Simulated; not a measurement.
The system is YCu.

```
Y Cu
1.0
     3.45812    0.00000    0.00000
     0.00000    3.45812    0.00000
     0.00000    0.00000    3.45812
Y Cu
1 1
Direct
  0.00000 0.00000 0.00000
  0.50000 0.50000 0.50000
```

The cell comes from a database or a generator and needn't be the stable form of this composition.

- Program: an electronic-structure code
- Task: relaxation of cell and atoms
- Functional: PBEsol
- Potentials or basis: built-in PAW
- Cutoff: 420 eV (not typed: the program's choice for these potentials)
- k mesh: 6 × 6 × 6
- Occupations: fermi-dirac, width 0.05 eV
- Spin: no spin polarisation

At the start: volume 20.68 Å³/atom.

How do energy, volume and symmetry change on relaxing?

It ends after 5 steps and the volume is 20.14 Å³/atom (-2.6 %); space group Pm-3m (No. 221, to 0.05 Å).

The path:
| step | energy change (eV) | largest force (eV/Å) | volume (Å³) |
| --- | --- | --- | --- |
| 1 | 0.0000 | 0.0000 | 41.35 |
| 2 | -0.0040 | 0.0000 | 39.61 |
| 3 | -0.0068 | 0.0000 | 40.31 |
| 4 | -0.0068 | 0.0000 | 40.29 |
| 5 | -0.0067 | 0.0000 | 40.29 |

Final structure:
```cif
data_structure
_symmetry_space_group_name_H-M 'P 1'
_symmetry_Int_Tables_number 1
_cell_length_a 3.4281
_cell_length_b 3.4281
_cell_length_c 3.4281
_cell_angle_alpha 90.000
_cell_angle_beta 90.000
_cell_angle_gamma 90.000
_cell_volume 40.29
loop_
_atom_site_label
_atom_site_type_symbol
_atom_site_fract_x
_atom_site_fract_y
_atom_site_fract_z
_atom_site_occupancy
Y1 Y 0.00000 0.00000 0.00000 1
Cu1 Cu 0.50000 0.50000 0.50000 1
```

Caveat: the plane-wave basis is chosen anew once the cell has moved, so the energies of steps on either side of that aren't comparable; the PAW data sets come from PBE, with cores solved anew for the run's functional, which leaves a small shift of forces and pressure.

The PBEsol cell relaxation behind this (2 atoms in its input) took 2.8 s on 2 threads of Arm Neoverse V2, with a peak memory of 0.31 GiB. Launch command: `dft run input.yaml --threads 2 --pin off --max-ram 5632MiB --backend cpu --events-out ev --progress --plain --runs-dir out`. The host was shared, so the time is rough. The program was a development build.
